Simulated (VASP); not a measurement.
The system is TaRu.

```
Ta Ru
1.0
     3.05634    0.00000    0.00000
     0.00000    3.05634    0.00000
     0.00000    0.00000    3.42260
Ta Ru
1 1
Direct
  0.50000 0.50000 0.50000
  0.00000 0.00000 0.00000
```

| Quantity | Value |
| --- | --- |
| Program | VASP 6.6.1 |
| Task | relaxation of cell and atoms |
| Functional | PBEsol |
| Potentials or basis | VASP PAW PBE potentials, release 64 (Ta_pv, Ru_pv) |
| Cutoff | 600 eV |
| k mesh | 14 × 14 × 12 |
| Occupations | gaussian, width 0.1 eV |
| Spin | no spin polarisation |

At the start: pressure -8.0 GPa; volume 15.99 Å³/atom.

Task: Where does the relaxation end?

Result: Over 8 steps the energy falls by 12.8 meV/atom and the volume is 15.49 Å³/atom (-3.1 %); space group P4/mmm (No. 123, to 0.05 Å).

Step by step:
```tsv
step	energy change (eV)	largest force (eV/Å)	pressure (GPa)	volume (Å³)
1	0.0000	0.0000	-8.01	31.97
2	0.1886	0.0000	28.85	28.41
3	-0.0255	0.0000	-0.30	31.02
4	-0.0256	0.0000	-0.04	30.99
5	-0.0256	0.0000	0.11	30.97
6	-0.0255	0.0000	-0.24	31.01
7	-0.0256	0.0000	-0.05	30.99
8	-0.0256	0.0000	0.02	30.98
```

Final structure:
```cif
data_structure
_symmetry_space_group_name_H-M 'P 1'
_symmetry_Int_Tables_number 1
_cell_length_a 3.0242
_cell_length_b 3.0242
_cell_length_c 3.3875
_cell_angle_alpha 90.000
_cell_angle_beta 90.000
_cell_angle_gamma 90.000
_cell_volume 30.98
loop_
_atom_site_label
_atom_site_type_symbol
_atom_site_fract_x
_atom_site_fract_y
_atom_site_fract_z
_atom_site_occupancy
Ta1 Ta 0.50000 0.50000 0.50000 1
Ru1 Ru 0.00000 0.00000 0.00000 1
```

Caveat: the PAW data sets were made with another functional, which shifts forces and pressure a little.

The PBEsol cell relaxation behind this (2 atoms in its input) took 3.3 min of wall time on one MPI rank of Intel Xeon 6975P-C (Granite Rapids). The command was `mpirun -np 1 vasp_std > vasp.out`. The host was shared, so the time is rough.
